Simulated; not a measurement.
TiCo$_{2}$: zone-centre modes at 6 GPa

Computed with an electronic-structure code, DFT PBE, scalar-relativistic, plane waves, PAW. Plane waves to 420 eV; Γ-centred k mesh 10×10×10; Gaussian smearing of 0.20 eV. No spin polarisation. Phonons by linear response, acoustic sum rule imposed.

The cell, relaxed at 6 GPa:
```
Ti Co
1.0
     0.00000    3.29031    3.29031
     3.29031    0.00000    3.29031
     3.29031    3.29031    0.00000
Ti Co
2 4
Direct
  0.50000 0.50000 0.50000
  0.75000 0.75000 0.75000
  0.12500 0.12500 0.12500
  0.62500 0.12500 0.12500
  0.12500 0.12500 0.62500
  0.12500 0.62500 0.12500
```

In a metal, frequencies and elastic constants depend on the k mesh and the smearing, soft modes and shear constants most. Spin polarisation was left out, and a magnetic state may lie lower. Other phases may be more stable at this pressure.

Optical modes at Γ; i marks an imaginary frequency:
```tsv
frequency (meV)	degeneracy
4.6i	3
20.8	3
25.4	2
30.3	3
38.5	3
49.2	1
```

3 of the 15 optical modes are unstable, so the structure is a saddle point of the energy and would distort without enlarging its cell.

Cost: 1 run of about 7.1 core-minutes, on Intel Xeon Processor @ 2.70GHz (shared hosts).